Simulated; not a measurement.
How GdRh answers to pressure

```yaml
crystal:
  lattice:
    - [3.44795, 0.00000, 0.00000]
    - [0.00000, 3.44795, 0.00000]
    - [0.00000, 0.00000, 3.44795]
  atoms:
    - { symbol: Gd, position: [0.00000, 0.00000, 0.00000] }
    - { symbol: Rh, position: [0.50000, 0.50000, 0.50000] }
```

Structure from Materials Project entry mp-1742 (possibly hypothetical), not relaxed further.

Semilocal functionals without a Hubbard term describe localised f shells poorly; where the shell is localised, the real material differs.

Other magnetic orders may lie lower; this is the state that the run reached.

No spin–orbit coupling, which matters for the heavy atoms here.

The calculation used DFT, PBEsol, all-electron LAPW, scalar-relativistic.

The runs use a Γ-centred 10×10×10 k mesh, Fermi–Dirac smearing of 0.03 eV, basis error target 0.5 meV/atom, spin-polarised from start moments Gd1 7 μB.

The cell is scaled evenly with fractional coordinates held.

| V/V(cell) | P (GPa) | cell moment (μB) |
| --- | --- | --- |
| 0.9500 | 1.64 | 6.992 |
| 0.9750 | -1.40 | 6.992 |
| 1.0000 | -4.03 | 6.990 |
| 1.0250 | -6.33 | 6.987 |

Q: From the rows at 0.9750 and 1.0250, what is the bulk modulus at the cell's volume?

A: B = −ΔP/Δln V = −[(-6.33) − (-1.40)]/0.05001 = 98.6 GPa. This is the modulus at -4.03 GPa, not at zero pressure.

Q: How does the moment scale with volume?

A: dln M/dln V = ln(6.987/6.992)/0.05001 = -0.01: the moment hardly moves, as with a saturated or integer moment.

Q: Predict the row at V/V(cell) = 1.0500. How far is a linear estimate of P off?

A: P = -8.33 GPa, moment 6.984 μB. The linear estimate P(cell) − B ln(V/V(cell)) = -8.84 GPa misses by 0.51 GPa, since the modulus falls on expansion.

Timing: 5 timed runs behind this (inputs of 2 atoms) needed 56 to 81 s of wall time each (median 62 s), on one thread (processor not recorded). The program was a development build.
